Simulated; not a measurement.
# HfBe2 (P6/mmm): a series of runs

One crystal, HfBe2, is run at these levels: PBEsol, PBEsol+D3(BJ), PBEsol+D3(BJ)-ATM, PBEsol+D4; tasks: relaxation of cell and atoms.

Program: an electronic-structure code. These are calculated values, not measurements. Logs are shortened: lines on timing, memory, paths and dates and some standing lists are left out, and cuts for length are marked.

### 1 The crystal as given

It takes space group P6/mmm (No. 191, hexagonal). Conventional cell: a = 3.780 Å, b = 3.780 Å, c = 3.170 Å, α = 90.00°, β = 90.00°, γ = 120.00°. Hf (site symmetry 6/mmm) has 12 Be at 2.70 Å as nearest neighbours. Be (site symmetry -6m2) is surrounded by 3 Be at 2.18 Å.

The cell comes from a database or a generator and needn't be the stable form of this composition.

### 2 Relaxation of cell and atoms, PBEsol

Contents of input.yaml:

```yaml
crystal:
  lattice:
    - [3.7795013321, 0.0, 0.0]
    - [-1.889750666, 3.2731441672, 0.0]
    - [0.0, 0.0, 3.1699582]
  atoms:
    - { symbol: Hf, position: [0.0, 0.0, 0.0] }
    - { symbol: Be, position: [0.6666666667, 0.3333333333, 0.5] }
    - { symbol: Be, position: [0.3333333333, 0.6666666667, 0.5] }
hamiltonian:
  xc: pbesol
  pseudopotentials: { kind: paw }
kpoints:
  mp_grid: { grid: [8, 8, 8] }
scf:
  occupations: { method: fermi_dirac, width: 0.05 }
output:
  forces: true
  stress: true
  eigenvalues: true
relax:
  f_tol: 0.01
  max_steps: 40
  cell: { stress_tol: 0.05 }
```

Potentials or basis: built-in PAW.

Command:

```console
> dft run input.yaml --threads 2 --pin off --max-ram 5632MiB --backend cpu --events-out ev --progress --plain --runs-dir out
```

What it wrote:

```text
Warning: RAYON_NUM_THREADS=2 ignored (pool sized by the plan → 2); use --threads N
Engine: dft, x86_64-unknown-linux-gnu
Pseudopotentials: kind: paw
Pseudopotential: Hf, paw, valence charge 26, recommended cutoff 420 eV (normal), Hf.paw
Pseudopotential: Be, paw, valence charge 2, recommended cutoff 420 eV (normal), Be.paw
Functional definition: PBEsol
  exchange = pbesol_x
  correlation = pbesol_c
Crystal: 3 atoms, lattice volume = 39.215 Å³
Basis set: ecut = 420 eV, 767 PW (Γ), exchange–correlation on 54×54×48 points (8 copies of the dense FFT grid, shifted against one another)
Bands: 19, of which v1, the nominal top of the filled ones, is band 15 counted from 1 (14 counted from 0)
Symmetry: 24 space group operations
Space group: P6/mmm (ITA 191), of the structure as read, at distance tolerance 3.4e-5 Å
k-points: 50 of 512
Non-local potential: Hf, projectors of the file, l = 0: 3, l = 1: 2, l = 2: 2, l = 3: 3
Non-local potential: Be, projectors of the file, l = 0: 2, l = 1: 2, l = 2: 1
PAW form: soft (Blöchl's): semilocal exchange-correlation on the pseudo side does not see the compensation charge
PAW frozen core: Hf, regenerated for the run's functional, and the local potential with it (the file was generated under x = pbe(κ = 0.804, μ = 0.2195149727645171), c = pbe(β = 0.06672455060314922))
PAW frozen core: Be, regenerated for the run's functional, and the local potential with it (the file was generated under x = pbe(κ = 0.804, μ = 0.2195149727645171), c = pbe(β = 0.06672455060314922))
PAW one-centre angular grid: Hf, 590 points (default); XC on 64 Gauss nodes
PAW one-centre angular grid: Be, 110 points (default); XC on 64 Gauss nodes
Initial density: superposition of atomic densities (neutral atoms: chi_scale 0, normalization atom), corrected by the library's trained network
Initial wavefunctions: pseudopotential atomic-orbital guess
Functional: x = pbesol(κ = 0.804, μ = 0.12345679012345678), c = pbesol(β = 0.046)
SCF iter   1: F=—  HF=-15779.223685 eV  |F-HF|=—  |Δ(HF+E_count)|=         —  Δρ=6.67e-3  dr2=2.97e-2  ethr=1.77e-3  ⟨swp⟩=5.3  Hψ=4071  notcnv=0
preconditioner: auto → none  [metal: Δε(μ)=0.072 eV  Ē_g=16.273 eV  σ=0.050 eV  W_gap=0.31  n_scr=8 (ndim 8)  ℏωp=31.4 eV  f_vac=0.000  D(μ)=1.40/eV (n_scr^D=8)  sad-step TF]
SCF iter   2: F=—  HF=-15779.218096 eV  |F-HF|=—  |Δ(HF+E_count)|=   5.59e-3  Δρ=4.01e-3  dr2=1.06e-2  ethr=9.89e-5  ⟨swp⟩=1.0  Hψ=1350  notcnv=0
SCF iter   3: F=—  HF=-15779.215119 eV  |F-HF|=—  |Δ(HF+E_count)|=   2.98e-3  Δρ=8.53e-4  dr2=5.11e-4  ethr=3.53e-5  ⟨swp⟩=2.7  Hψ=1543  notcnv=0
SCF iter   4: F=—  HF=-15779.214790 eV  |F-HF|=—  |Δ(HF+E_count)|=   3.29e-4  Δρ=2.41e-4  dr2=1.30e-5  ethr=1.70e-6  ⟨swp⟩=2.0  Hψ=1700  notcnv=0
SCF iter   5: F=—  HF=-15779.214768 eV  |F-HF|=—  |Δ(HF+E_count)|=   2.23e-5  Δρ=4.09e-5  dr2=6.69e-7  ethr=4.33e-8  ⟨swp⟩=2.0  Hψ=1609  notcnv=0
SCF iter   6: F=-15779.214767 eV  HF=-15779.214767 eV  |F-HF|=7.76e-8  |Δ(HF+E_count)|=   8.60e-7  Δρ=1.30e-5  dr2=7.94e-8  ethr=3.33e-10  ⟨swp⟩=5.9  Hψ=4557  notcnv=0
[... 44 lines left out ...]
SCF iter   5: F=—  HF=-15779.221770 eV  |F-HF|=—  |Δ(HF+E_count)|=  4.44e-10  Δρ=4.94e-7  dr2=2.55e-11  ethr=1.00e-12  ⟨swp⟩=4.1  Hψ=4886  notcnv=0
SCF iter   6: F=-15779.221770 eV  HF=-15779.221770 eV  |F-HF|=0.00e0  |Δ(HF+E_count)|=  2.18e-11  Δρ=3.83e-8  dr2=9.18e-13  ethr=1.00e-12  ⟨swp⟩=5.0  Hψ=3755  notcnv=0
SCF 5 converged in 6 iterations: F = -15779.221770 eV  dr2 = 9.18e-13
relax step   5: F+E_penalty+E_count = -15779.22177032 eV  Δ(F+E_penalty+E_count) = +1.609e-4 eV  max|allowed force component| = 5.243e-17 eV/Å  Δτ_max = 0.0000 Å  P = -0.009 GPa  Ω = 38.517 Å³  stress off target by 3.99e-2 GPa  SCF on the basis re-selected at this cell (its energy is not comparable with the rows above)  (6 SCF iters)
basis re-selected at this cell: Δ(F+E_penalty+E_count) = +1.609e-4 eV, ΔP = -0.003 GPa vs the last step (what re-selecting the basis moved, of the pressure what is left beyond the Pulay correction that the steps carried, after the strain that the cell walked since its last selection, with what the two solves' SCF thresholds leave and, on support functions, any second-order correction that the steps lacked; it is no measure of the basis error at this ecutwfc). This SCF's stress stands 3.99e-2 GPa from its target on what of the cell is left free (relax.cell.stress_tol is 5.00e-2 GPa) and its largest allowed force component is 5.24e-17 eV/Å (relax.f_tol is 1.00e-2 eV/Å): within both
SCF converged after 6 iterations
Free energy (F): -15779.221770 eV
Harris-Foulkes:  -15779.221770 eV  (|F-HF|=0.00e0)
Internal energy: -15779.210612 eV  (E = F + TS)
E sigma→0 (E₀):  -15779.216191 eV
Entropy (-TS):   -0.011158 eV (-3.719 meV/atom)
Fermi energy:    13.684053 eV
--- Per-component energies (eV) ---
  E_band       = -65.227934
  E_kinetic    = 463.584746
  E_local      = -6168.792905  (includes V_loc(G=0)·N_el)
  E_nonlocal   = -1228.860397
  E_hartree    = 2879.303666
  E_xc         = -336.318724
  E_vxc        = -306.746994  (∫ρ·V_xc dr)
  E_paw        = -6921.723603  (= ΣΔE_a)
  E_vpaw       = 1416.980325  (= ΣTr[D̂ρ^β])
  E_aug_tail   = -0.000003  (compensation charges beyond the density's cutoff)
  E_ewald      = -4467.673547
  E_core_change = 1.270154  (= ΣΔE_core)
  E_smearing   = -0.011158  (= −TS)
  E_closure    = -0.000000  (closes the sum)
  Σ components = -15779.221770   (vs F -15779.221770, Δ=0.00e0)
--- Forces (eV/Å), atoms counted from 1 ---
  atom   1  Hf     0.00000000     0.00000000     0.00000000
  atom   2  Be    -0.00000000    -0.00000000    -0.00000000
  atom   3  Be     0.00000000     0.00000000     0.00000000
  max |Σ_I F_I| component: 1.39e-17 eV/Å
--- Stress (GPa, compression-positive) ---
       -0.033228       0.000000       0.000000
        0.000000      -0.033228       0.000000
        0.000000       0.000000       0.039945
  P = ⅓ Tr σ = -0.0088 GPa (-0.088 kbar)
--- Band table (eV; the first three rows and the last of 50) ---
  k-point 0: bands = ["-47.4166", "-16.1033", "-16.1033", "-15.7870", "2.5763", "2.6021", "2.6195", "2.6195", "2.6248", "2.6248", "2.6659", "5.6158", "12.5786", "12.5786", "13.2231", "17.7754", "18.4038", "18.4038", "19.4268"]
  k-point 1: bands = ["-47.4130", "-16.0952", "-16.0952", "-15.8639", "2.5764", "2.6022", "2.6168", "2.6168", "2.6301", "2.6301", "2.6577", "5.8976", "12.7964", "12.7964", "13.1669", "16.8470", "16.8470", "17.5140", "19.7774"]
  k-point 2: bands = ["-47.4043", "-16.0756", "-16.0756", "-16.0453", "2.5767", "2.6025", "2.6102", "2.6102", "2.6395", "2.6431", "2.6431", "6.6809", "12.4551", "13.4413", "13.4413", "15.3353", "15.3353", "17.9695", "19.6713"]
  k-point 49: bands = ["-47.3881", "-16.2709", "-16.1409", "-16.1104", "2.5864", "2.5944", "2.6064", "2.6105", "2.6250", "2.6565", "2.6585", "9.8617", "10.5155", "12.4752", "12.7546", "13.0895", "17.2189", "19.3582", "20.8568"]
--- Relaxed structure (4 steps of the walk, 3 accepted, 1 SCFs on fresh bases) ---
  F+E_penalty+E_count = -15779.22177032 eV   max|allowed force component| = 5.243e-17 eV/Å   (the final SCF, on the basis selected at the relaxed cell)
  cell:  # Å, volume = 38.5174 Å³
    - [3.7722094125651755, -2.8811817012274185e-11, 0.0]
    - [-1.886104706257636, 3.266829179690622, 0.0]
    - [0.0, 0.0, 3.1256114940417246]
  atoms:
    - { symbol: Hf, position: [6.331728606132126e-35, 4.903363672681071e-36, 0.0] }
    - { symbol: Be, position: [0.6666666666666667, 0.3333333333333333, 0.5000000000000001] }
    - { symbol: Be, position: [0.3333333333333333, 0.6666666666666667, 0.5000000000000001] }
```

Wall time 2.5 s (2 threads of AMD EPYC 9R45 (Zen 5), shared host); peak memory 0.42 GiB.

Results:

```yaml
Free_energy: -15779.2218 eV
Relaxed_volume: 12.84 Å³/atom
Relaxed_cell: a = 3.772 Å, b = 3.772 Å, c = 3.126 Å, α = 90.00°, β = 90.00°, γ = 120.00°
Space_group_after_relaxing_to_0.05_Å: P6/mmm (No. 191)
Energy_gained_by_relaxing: 2.3 meV/atom
Ionic_steps: 4
Pressure_after_relaxing: 0.0 GPa
Band_gap_on_the_k_mesh: none (metal or under the smearing width)
```

Step by step:
```csv
step,energy change (eV),largest force (eV/Å),volume (Å³)
1,0.0000,0.0000,39.22
2,-0.0071,0.0000,38.54
3,-0.0072,0.0000,38.52
4,-0.0070,0.0000,38.52
```

Final structure:
```
Hf Be
1.0
     3.77221    0.00000    0.00000
    -1.88610    3.26683    0.00000
     0.00000    0.00000    3.12561
Hf Be
1 2
Direct
  0.00000 0.00000 0.00000
  0.66667 0.33333 0.50000
  0.33333 0.66667 0.50000
```

Caveat: the plane-wave basis is chosen anew once the cell has moved, so the energies of steps on either side of that aren't comparable; the PAW data sets come from PBE, with cores solved anew for the run's functional, which leaves a small shift of forces and pressure. The run has no spin-orbit coupling, so splittings on Hf are missing.

### 3 Relaxation of cell and atoms, PBEsol+D3(BJ)

input.yaml: that of step 2 with these lines changed.

```diff
@@ -12,2 +12,3 @@
   pseudopotentials: { kind: paw }
+  dispersion: d3bj
 kpoints:
```

Potentials or basis: built-in PAW.

Command:

```console
> dft run input.yaml --threads 2 --pin off --max-ram 5632MiB --backend cpu --events-out ev --progress --plain --runs-dir out
```

What it wrote:

```text
Warning: RAYON_NUM_THREADS=2 ignored (pool sized by the plan → 2); use --threads N
[... 7 set-up lines as earlier in the session ...]
Crystal: 3 atoms, lattice volume = 39.215 Å³
Basis set: ecut = 420 eV, 767 PW (Γ), exchange–correlation on 54×54×48 points (8 copies of the dense FFT grid, shifted against one another)
Bands: 19, of which v1, the nominal top of the filled ones, is band 15 counted from 1 (14 counted from 0)
[... 1 set-up line as earlier in the session ...]
[... 111 lines left out ...]
        0.000000       0.000000      -0.009213
  P = ⅓ Tr σ = -0.0089 GPa (-0.089 kbar)
--- Band table (eV; the first three rows and the last of 50) ---
  k-point 0: bands = ["-46.7424", "-15.4402", "-15.4402", "-15.1106", "3.2531", "3.2824", "3.2975", "3.2975", "3.3011", "3.3011", "3.3451", "6.0459", "13.0746", "13.0746", "13.7182", "18.3888", "19.1137", "19.1137", "20.1773"]
  k-point 1: bands = ["-46.7383", "-15.4311", "-15.4311", "-15.1960", "3.2533", "3.2825", "3.2944", "3.2944", "3.3069", "3.3069", "3.3361", "6.3354", "13.2980", "13.2980", "13.6689", "17.4995", "17.4995", "18.1483", "20.5156"]
  k-point 2: bands = ["-46.7283", "-15.4092", "-15.4092", "-15.3970", "3.2535", "3.2828", "3.2869", "3.2869", "3.3162", "3.3212", "3.3212", "7.1350", "12.9757", "13.9597", "13.9597", "15.9313", "15.9313", "18.6450", "20.3729"]
  k-point 49: bands = ["-46.7094", "-15.6445", "-15.4868", "-15.4511", "3.2645", "3.2738", "3.2827", "3.2875", "3.3011", "3.3358", "3.3382", "10.3164", "10.9801", "12.9790", "13.2888", "13.6712", "17.9601", "20.1437", "21.7003"]
--- Relaxed structure (5 steps of the walk, 5 accepted, 1 SCFs on fresh bases) ---
  F+E_penalty+E_count = -15780.30134206 eV   max|allowed force component| = 7.093e-17 eV/Å   (the final SCF, on the basis selected at the relaxed cell)
  cell:  # Å, volume = 37.1969 Å³
    - [3.7250976238939213, -2.845198136858877e-11, 0.0]
    - [-1.8625488119223206, 3.226029173883412, 0.0]
    - [0.0, 0.0, 3.095286155831039]
  atoms:
    - { symbol: Hf, position: [-7.243985640931063e-35, -8.826054609884647e-35, 0.0] }
    - { symbol: Be, position: [0.6666666666666665, 0.33333333333333326, 0.49999999999999994] }
    - { symbol: Be, position: [0.33333333333333326, 0.6666666666666666, 0.49999999999999994] }
```

It took 2.8 s on 2 threads of AMD EPYC 9R45 (Zen 5), shared host; peak memory 0.43 GiB.

Results:

```
Free energy                            : -15780.3013 eV
Relaxed volume                         : 12.40 Å³/atom
Relaxed cell                           : a = 3.725 Å, b = 3.725 Å, c = 3.095 Å, α = 90.00°, β = 90.00°, γ = 120.00°
Space group after relaxing (to 0.05 Å) : P6/mmm (No. 191)
Energy gained by relaxing              : 15.2 meV/atom
Ionic steps                            : 6
Pressure after relaxing                : 0.0 GPa
Band gap on the k mesh                 : none (metal or under the smearing width)
```

Step by step:
| step | energy change (eV) | largest force (eV/Å) | volume (Å³) |
| --- | --- | --- | --- |
| 1 | 0.0000 | 0.0000 | 39.22 |
| 2 | -0.0195 | 0.0000 | 35.98 |
| 3 | -0.0452 | 0.0000 | 37.21 |
| 4 | -0.0461 | 0.0000 | 37.26 |
| 5 | -0.0462 | 0.0000 | 37.20 |
| 6 | -0.0457 | 0.0000 | 37.20 |

Final structure:
```cif
data_structure
_symmetry_space_group_name_H-M 'P 1'
_symmetry_Int_Tables_number 1
_cell_length_a 3.7251
_cell_length_b 3.7251
_cell_length_c 3.0953
_cell_angle_alpha 90.000
_cell_angle_beta 90.000
_cell_angle_gamma 120.000
_cell_volume 37.20
loop_
_atom_site_label
_atom_site_type_symbol
_atom_site_fract_x
_atom_site_fract_y
_atom_site_fract_z
_atom_site_occupancy
Hf1 Hf 0.00000 0.00000 0.00000 1
Be1 Be 0.66667 0.33333 0.50000 1
Be2 Be 0.33333 0.66667 0.50000 1
```

Levels at points of the mesh, in eV from the Fermi level:
| k point | band 13 | band 14 | band 15 | band 16 | band 17 | band 18 |
| --- | --- | --- | --- | --- | --- | --- |
| (0.00, 0.00, 0.00) | -1.14 | -1.14 | -0.49 | 4.18 | 4.90 | 4.90 |
| (0.00, 0.00, -0.50) | -3.78 | 0.38 | 0.38 | 1.85 | 1.85 | 2.94 |
| (0.00, -0.50, 0.00) | -4.04 | -1.00 | 0.21 | 1.69 | 3.80 | 3.97 |
| (0.00, -0.50, -0.50) | -2.05 | -1.85 | -1.44 | -0.63 | 4.73 | 5.12 |

Caveat: the plane-wave basis is chosen anew once the cell has moved, so the energies of steps on either side of that aren't comparable; pairwise dispersion overbinds metals, which lowers pressure and volume; the PAW data sets come from PBE, with cores solved anew for the run's functional, which leaves a small shift of forces and pressure. The run has no spin-orbit coupling, so splittings on Hf are missing.

### 4 Relaxation of cell and atoms, PBEsol+D3(BJ)-ATM

input.yaml: that of step 3 with these lines changed.

```diff
@@ -12,3 +12,3 @@
   pseudopotentials: { kind: paw }
-  dispersion: d3bj
+  dispersion: d3bjatm
 kpoints:
```

Command:

```console
> dft run input.yaml --threads 2 --pin off --max-ram 5632MiB --backend cpu --events-out ev --progress --plain --runs-dir out
```

Run time: 3.5 s. Hardware: 2 threads of AMD EPYC 9R45 (Zen 5), shared host; peak memory 0.43 GiB.

The run converged. Its results:

- Free energy: -15780.2022 eV
- Relaxed volume: 12.47 Å³/atom
- Relaxed cell: a = 3.733 Å, b = 3.733 Å, c = 3.101 Å, α = 90.00°, β = 90.00°, γ = 120.00°
- Space group after relaxing (to 0.05 Å): P6/mmm (No. 191)
- Energy gained by relaxing: 12.1 meV/atom
- Ionic steps: 6
- Pressure after relaxing: 0.0 GPa
- Band gap on the k mesh: none (metal or under the smearing width)

The path:
| step | energy change (eV) | largest force (eV/Å) | volume (Å³) |
| --- | --- | --- | --- |
| 1 | 0.0000 | 0.0000 | 39.22 |
| 2 | -0.0066 | 0.0000 | 36.13 |
| 3 | -0.0360 | 0.0000 | 37.44 |
| 4 | -0.0367 | 0.0000 | 37.48 |
| 5 | -0.0368 | 0.0000 | 37.42 |
| 6 | -0.0364 | 0.0000 | 37.42 |

Final structure:
```
Hf Be
1.0
     3.73303    0.00000    0.00000
    -1.86652    3.23290    0.00000
     0.00000    0.00000    3.10097
Hf Be
1 2
Direct
  0.00000 0.00000 0.00000
  0.66667 0.33333 0.50000
  0.33333 0.66667 0.50000
```

Levels at points of the mesh, in eV from the Fermi level:
| k point | band 13 | band 14 | band 15 | band 16 | band 17 | band 18 |
| --- | --- | --- | --- | --- | --- | --- |
| (0.00, 0.00, 0.00) | -1.13 | -1.13 | -0.49 | 4.16 | 4.87 | 4.87 |
| (0.00, 0.00, -0.50) | -3.79 | 0.38 | 0.38 | 1.84 | 1.84 | 2.93 |
| (0.00, -0.50, 0.00) | -4.05 | -1.00 | 0.21 | 1.69 | 3.77 | 3.93 |
| (0.00, -0.50, -0.50) | -2.04 | -1.84 | -1.45 | -0.64 | 4.70 | 5.08 |

Caveat: the plane-wave basis is chosen anew once the cell has moved, so the energies of steps on either side of that aren't comparable; pairwise dispersion overbinds metals, which lowers pressure and volume; the PAW data sets come from PBE, with cores solved anew for the run's functional, which leaves a small shift of forces and pressure.

### 5 Relaxation of cell and atoms, PBEsol+D4

input.yaml: that of step 4 with these lines changed.

```diff
@@ -12,3 +12,3 @@
   pseudopotentials: { kind: paw }
-  dispersion: d3bjatm
+  dispersion: d4
 kpoints:
```

Command:

```console
> dft run input.yaml --threads 2 --pin off --max-ram 5632MiB --backend cpu --events-out ev --progress --plain --runs-dir out
```

It took 3.4 s on 2 threads of AMD EPYC 9R45 (Zen 5), shared host; peak memory 0.43 GiB.

It converged, with:

| Quantity | Value |
| --- | --- |
| Free energy | -15779.4743 eV |
| Relaxed volume | 12.74 Å³/atom |
| Relaxed cell | a = 3.761 Å, b = 3.761 Å, c = 3.119 Å, α = 90.00°, β = 90.00°, γ = 120.00° |
| Space group after relaxing (to 0.05 Å) | P6/mmm (No. 191) |
| Energy gained by relaxing | 4.1 meV/atom |
| Ionic steps | 5 |
| Pressure after relaxing | 0.0 GPa |
| Band gap on the k mesh | none (metal or under the smearing width) |

Step by step:
| step | energy change (eV) | largest force (eV/Å) | volume (Å³) |
| --- | --- | --- | --- |
| 1 | 0.0000 | 0.0000 | 39.22 |
| 2 | -0.0124 | 0.0000 | 38.23 |
| 3 | -0.0126 | 0.0000 | 38.22 |
| 4 | -0.0126 | 0.0000 | 38.21 |
| 5 | -0.0124 | 0.0000 | 38.21 |

Final structure:
```
CELL_PARAMETERS angstrom
3.76103 0.00000 0.00000
-1.88052 3.25715 0.00000
0.00000 0.00000 3.11940
ATOMIC_POSITIONS crystal
Hf 0.00000 0.00000 0.00000
Be 0.66667 0.33333 0.50000
Be 0.33333 0.66667 0.50000
```

Levels at points of the mesh, in eV from the Fermi level:
```tsv
k point	band 11	band 12	band 13	band 14	band 15	band 16	band 17	band 18	band 19
(0.00, 0.00, 0.00)	-10.98	-8.09	-1.11	-1.11	-0.47	4.11	4.76	4.76	5.79
(0.00, 0.00, -0.50)	-10.99	-4.86	-3.82	0.37	0.37	1.81	1.81	2.90	2.90
(0.00, -0.50, 0.00)	-10.98	-5.48	-4.07	-0.98	0.17	1.67	3.67	3.82	4.32
(0.00, -0.50, -0.50)	-10.99	-4.20	-2.00	-1.81	-1.48	-0.66	4.58	4.92	7.08
```

Caveat: the plane-wave basis is chosen anew once the cell has moved, so the energies of steps on either side of that aren't comparable; pairwise dispersion overbinds metals, which lowers pressure and volume; the PAW data sets come from PBE, with cores solved anew for the run's functional, which leaves a small shift of forces and pressure. The run has no spin-orbit coupling, so splittings on Hf are missing.

### 6 Summary

| level | gap on the mesh (eV) | pressure (GPa) | relaxed volume (Å³/atom) |
| --- | --- | --- | --- |
| PBEsol | none | 0.0 | 12.84 |
| PBEsol+D3(BJ) | none | 0.0 | 12.40 |
| PBEsol+D3(BJ)-ATM | none | 0.0 | 12.47 |
| PBEsol+D4 | none | 0.0 | 12.74 |

Alike in all rows: task relaxation of cell and atoms; potentials or basis built-in PAW; no spin polarisation; cell relaxed; k mesh 8 × 8 × 8; cutoff (eV) 420; smearing fermi-dirac 0.05 eV.

Caveats: the plane-wave basis is chosen anew once the cell has moved, so the energies of steps on either side of that aren't comparable; the PAW data sets come from PBE, with cores solved anew for the run's functional, which leaves a small shift of forces and pressure; pairwise dispersion overbinds metals, which lowers pressure and volume (some runs).

Total energies depend on the potentials used, so only differences within one code and one set of settings carry meaning.
